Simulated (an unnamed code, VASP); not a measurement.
## Cross-check of AgCl between VASP and the unnamed code

Wanted: the spread between two codes on one cell, functional and k mesh. The cell is taken from a series of runs on this material, whose earlier steps may have relaxed, scaled, displaced or heated it; both programs get it as it stands.

Program: the unnamed code. Level of theory: plane waves, with VASP 6.6.1 beside it; BLYP. Results are calculated unless marked as measured.

### Step 1. Set-up

It takes space group Fm-3m (No. 225, cubic). Conventional cell: a = 5.545 Å, b = 5.545 Å, c = 5.545 Å, α = 90.00°, β = 90.00°, γ = 90.00°. Nearest to Ag lie 6 Cl at 2.77 Å. Nearest to Cl lie 6 Ag at 2.77 Å. Farther neighbours and most contacts between anions are not listed.

Coordinates:

```xyz
2
Lattice="0.0000 2.7727 2.7727 2.7727 0.0000 2.7727 2.7727 2.7727 0.0000" Properties=species:S:1:pos:R:3 pbc="T T T"
Ag    0.0000    0.0000    0.0000
Cl    2.7727    2.7727    2.7727
```

### Step 2. VASP: relaxation of cell and atoms, BLYP

The relaxed volume is the usual yardstick between codes: in a stiff, nearly cubic crystal its relative difference is about their pressure difference at one cell divided by the bulk modulus.

Lines of VASP's logs that name or quote its potential files are left out.

The input, INCAR:

```
  PREC = Accurate
  ENCUT = 600
  EDIFF = 1E-6
  ISMEAR = 0
  SIGMA = 0.02
  LREAL = False
  LASPH = True
  NELM = 80
  ALGO = Normal
  ISIF = 3
  LWAVE = False
  LCHARG = False
  GGA = B5
  ALDAX = 1.0
  AGGAX = 1.0
  AGGAC = 1.0
  ALDAC = 0.0
  IBRION = 2
  NSW = 80
  EDIFFG = -0.005
```

The input, POSCAR:

```
AgCl
1.0
    0.0000000000      2.7726629968      2.7726629968
    2.7726629968      0.0000000000      2.7726629968
    2.7726629968      2.7726629968      0.0000000000
Ag Cl
1 1
Direct
    0.0000000000      0.0000000000      0.0000000000
    0.5000000000      0.5000000000      0.5000000000
```

The input, KPOINTS:

```
regular mesh
0
Gamma
  8 8 8
```

The projector-augmented-wave data sets are Ag and Cl (PBE family, release 64).

Launch:

```
> mpirun -np 1 vasp_std > vasp.out
```

Numbers of over 12 decimals in the logs are rounded to 6 here.

Output:

```text
[banner, memory and clock lines left out]
POSCAR found type information on POSCAR AgCl
 POSCAR found :  2 types and       2 ions
|                                                                             |
|                                                                             |
|     You enforced a specific xc type in the INCAR file but a different       |
|     [... a line on the potential file left out ...]
|     I HOPE YOU KNOW WHAT YOU ARE DOING!                                     |
|                                                                             |

 LDA part: xc-table for (Slater(with rela. corr.)+VWN5), standard interpolation
 POSCAR, INCAR and KPOINTS ok, starting setup
 FFT: planning ... GRIDC
 FFT: planning ... GRID_SOFT
 FFT: planning ... GRID
 WAVECAR not read
 entering main loop
N       E                     dE             d eps       ncg     rms          rms(c)
DAV:   1     0.116099231698E+03    0.11610E+03   -0.96552E+03   754   0.141E+03
DAV:   2     0.214353325882E+00   -0.11588E+03   -0.10829E+03   909   0.270E+02
DAV:   3    -0.487488524681E+01   -0.50892E+01   -0.50702E+01   879   0.618E+01
DAV:   4    -0.491765444742E+01   -0.42769E-01   -0.42764E-01   869   0.629E+00
DAV:   5    -0.491831350890E+01   -0.65906E-03   -0.65906E-03   884   0.793E-01    0.571E+00
DAV:   6    -0.467055040295E+01    0.24776E+00   -0.48003E-01   804   0.937E+00    0.366E+00
DAV:   7    -0.466829312522E+01    0.22573E-02   -0.13405E-01   779   0.299E+00    0.206E+00
DAV:   8    -0.466749627008E+01    0.79686E-03   -0.62919E-03   809   0.102E+00    0.345E-01
DAV:   9    -0.466747567351E+01    0.20597E-04   -0.72647E-04   839   0.442E-01    0.387E-02
DAV:  10    -0.466752686217E+01   -0.51189E-04   -0.11703E-04   784   0.114E-01    0.399E-02
DAV:  11    -0.466753077731E+01   -0.39151E-05   -0.41041E-06   809   0.286E-02    0.638E-03
DAV:  12    -0.466753090826E+01   -0.13095E-06   -0.51193E-07   472   0.107E-02
   1 F= -.46675309E+01 E0= -.46675309E+01  d E =-.466753E+01
       N       E                     dE             d eps       ncg     rms          rms(c)
DAV:   1    -0.649521570747E+01   -0.18277E+01   -0.34168E+01   754   0.653E+01    0.973E+00
DAV:   2    -0.487970529281E+01    0.16155E+01   -0.39856E+00   754   0.253E+01    0.324E+00
DAV:   3    -0.475078383487E+01    0.12892E+00   -0.44234E-01   769   0.708E+00    0.250E+00
DAV:   4    -0.474241367012E+01    0.83702E-02   -0.15072E-02   799   0.143E+00    0.586E-01
DAV:   5    -0.474123462992E+01    0.11790E-02   -0.30024E-03   899   0.765E-01    0.137E-01
DAV:   6    -0.474126622133E+01   -0.31591E-04   -0.36308E-04   804   0.204E-01    0.341E-02
DAV:   7    -0.474127354080E+01   -0.73195E-05   -0.40657E-05   894   0.868E-02    0.155E-02
DAV:   8    -0.474127534844E+01   -0.18076E-05   -0.15873E-06   535   0.179E-02    0.406E-03
DAV:   9    -0.474127548014E+01   -0.13170E-06   -0.53869E-07   377   0.772E-03
   2 F= -.47412755E+01 E0= -.47412755E+01  d E =-.737446E-01
       N       E                     dE             d eps       ncg     rms          rms(c)
DAV:   1    -0.476831887334E+01   -0.27044E-01   -0.49479E-01   754   0.779E+00    0.110E+00
DAV:   2    -0.474362680124E+01    0.24692E-01   -0.70518E-02   754   0.325E+00    0.315E-01
DAV:   3    -0.474213065149E+01    0.14961E-02   -0.57309E-03   774   0.677E-01    0.233E-01
DAV:   4    -0.474200566416E+01    0.12499E-03   -0.20704E-04   809   0.167E-01    0.444E-02
DAV:   5    -0.474199171710E+01    0.13947E-04   -0.76046E-05   894   0.128E-01    0.102E-02
DAV:   6    -0.474199015725E+01    0.15599E-05   -0.96893E-06   754   0.407E-02    0.373E-03
DAV:   7    -0.474199052524E+01   -0.36799E-06   -0.38957E-07   377   0.103E-02
   3 F= -.47419905E+01 E0= -.47419905E+01  d E =-.744596E-01
[... lines that VASP prints between these steps are left out, but for these:]
 reached required accuracy - stopping structural energy minimisation
```

Parts of OUTCAR (step 2):

```text
 ion  position               nearest neighbor table
   1  0.000  0.000  0.000-   2 2.77   2 2.77   2 2.77   2 2.77   2 2.77   2 2.77
   2  0.500  0.500  0.500-   1 2.77   1 2.77   1 2.77   1 2.77   1 2.77   1 2.77

----------------------------------------------------------------------------------------

  volume of cell :      42.6306

  direct lattice vectors                    reciprocal lattice vectors
     0.000000000  2.772662997  2.772662997    -0.180332049  0.180332049  0.180332049
     2.772662997  0.000000000  2.772662997     0.180332049 -0.180332049  0.180332049
     2.772662997  2.772662997  0.000000000     0.180332049  0.180332049 -0.180332049

 Following reciprocal coordinates:
            Coordinates               Weight
  0.000000  0.000000  0.000000      1.000000
  0.125000  0.000000  0.000000      8.000000
  0.250000  0.000000  0.000000      8.000000
  0.375000  0.000000  0.000000      8.000000
  0.500000  0.000000  0.000000      4.000000
  0.125000  0.125000  0.000000      6.000000
  0.250000  0.125000  0.000000     24.000000
  0.375000  0.125000  0.000000     24.000000
  0.500000  0.125000  0.000000     24.000000
 -0.375000  0.125000  0.000000     24.000000
 -0.250000  0.125000  0.000000     24.000000
 -0.125000  0.125000  0.000000     12.000000
  0.250000  0.250000  0.000000      6.000000
  0.375000  0.250000  0.000000     24.000000
  0.500000  0.250000  0.000000     24.000000
 -0.375000  0.250000  0.000000     24.000000
 -0.250000  0.250000  0.000000     12.000000
  0.375000  0.375000  0.000000      6.000000
  0.500000  0.375000  0.000000     24.000000
 -0.375000  0.375000  0.000000     12.000000
  0.500000  0.500000  0.000000      3.000000
  0.375000  0.250000  0.125000     24.000000
  0.500000  0.250000  0.125000     48.000000
 -0.375000  0.250000  0.125000     24.000000
 [... further k-points ...]
   k-points           NKPTS =     29   k-points in BZ     NKDIM =     29   number of bands    NBANDS=     13
[...]
2      -1.3179      2.00000
      3      -0.6352      2.00000
      4      -0.5172      2.00000
      5       0.9616      2.00000
      6       0.9839      2.00000
      7       1.2389      2.00000
      8       2.2344      2.00000
      9       2.7689      2.00000
     10       7.5247      0.00000
     11       8.6563      0.00000
     12      10.9570      0.00000
     13      10.9684      0.00000

 k-point    11 :      -0.2500    0.1250    0.0000
  band No.  band energies     occupation
      1     -11.3756      2.00000
      2      -0.9603      2.00000
      3      -0.4912      2.00000
      4      -0.1477      2.00000
      5       0.8693      2.00000
      6       0.9369      2.00000
      7       1.1941      2.00000
      8       1.7636      2.00000
      9       2.6129      2.00000
     10       6.4426      0.00000
     11       9.9805      0.00000
     12      11.2990      0.00000
     13      11.5209      0.00000

 k-point    12 :      -0.1250    0.1250    0.0000
  band No.  band energies     occupation
      1     -11.4811      2.00000
      2      -0.3924      2.00000
      3      -0.1797      2.00000
      4       0.2708      2.00000
      5       0.7884      2.00000
      6       0.8604      2.00000
      7       1.2430      2.00000
      8       1.2695      2.00000
      9       2.1450      2.00000
     10       5.2593      0.00000
     11      11.6672      0.00000
     12      11.9070      0.00000
     13      12.6197      0.00000

 k-point    13 :       0.2500    0.2500    0.0000
  band No.  band energies     occupation
      1     -11.4060      2.00000
      2      -0.8857      2.00000
      3       0.3129      2.00000
      4       0.3129      2.00000
      5       0.6131      2.00000
      6       0.8332      2.00000
      7       1.3035      2.00000
      8       1.3035      2.00000
      9       1.6606      2.00000
     10       6.0213      0.00000
     11      10.2866      0.00000
     12      11.9892      0.00000
     13      12.9321      0.00000

 [... further k-points ...]

------------------------ aborting loop because EDIFF is reached ----------------------------------------

  FORCE on cell =-STRESS in cart. coord.  units (eV):
  Direction    XX          YY          ZZ          XY          YZ          ZX
  --------------------------------------------------------------------------------------
  augment    74.34150    74.34150    74.34150     0.00001     0.00001     0.00001
  -------------------------------------------------------------------------------------
  Total       -0.0074547     -0.0074547     -0.0074547      0.0000000      0.0000000      0.0000000
  in kB       -0.2504055     -0.2504055     -0.2504055      0.0000000      0.0000000      0.0000000
  external PRESSURE =      -0.2504055 kB  Pullay stress =       0.0000000 kB

 VOLUME and BASIS-vectors are now :
 -----------------------------------------------------------------------------
  energy-cutoff  :      600.00
  volume of cell :       47.70
      direct lattice vectors                 reciprocal lattice vectors
    -0.000000000  2.878430431  2.878430431    -0.173705779  0.173705779  0.173705779
     2.878430431  0.000000000  2.878430431     0.173705779 -0.173705779  0.173705779
     2.878430431  2.878430431 -0.000000000     0.173705779  0.173705779 -0.173705779

 POSITION                                       TOTAL-FORCE (eV/Angst)
 -----------------------------------------------------------------------------------
     -0.00000      0.00000      0.00000         0.000000      0.000000      0.000000
      2.87843      2.87843      2.87843        -0.000000     -0.000000     -0.000000
 -----------------------------------------------------------------------------------
    total drift:                                0.000000     -0.000000     -0.000000

  FREE ENERGIE OF THE ION-ELECTRON SYSTEM (eV)
  ---------------------------------------------------
  free  energy   TOTEN  =        -4.7419905252 eV

  energy  without entropy=       -4.7419905252  energy(sigma->0) =       -4.74199053

 reached required accuracy - stopping structural energy minimisation

[... 11 further parts left out ...]
```

CONTCAR:

```
AgCl
   1.00000000000000
    -0.0000000000000000    2.8784304313433977    2.8784304313433977
     2.8784304313433977    0.0000000000000000    2.8784304313433977
     2.8784304313433977    2.8784304313433977   -0.0000000000000000
  Ag              Cl
     1     1
Direct
     0.0000000000000000    0.0000000000000000    0.0000000000000000
     0.5000000000000000    0.5000000000000000    0.5000000000000000
```

[end of part 1 of 2]

[Lines on the potential files, build, host, timing and source positions are cut from VASP's logs without a mark.]

[Logs are printed without paths, hosts, clocks, repeated set-up lines and the standing remarks that a program may print on its own settings, such as how far it seeks lower states.]

[Hosts, paths, dates, database ids (printed as entryN), source tags and the programs' standing remarks are cut or masked in the printed files.]

[VASP runs that did not converge can be left out without a line of their own.]
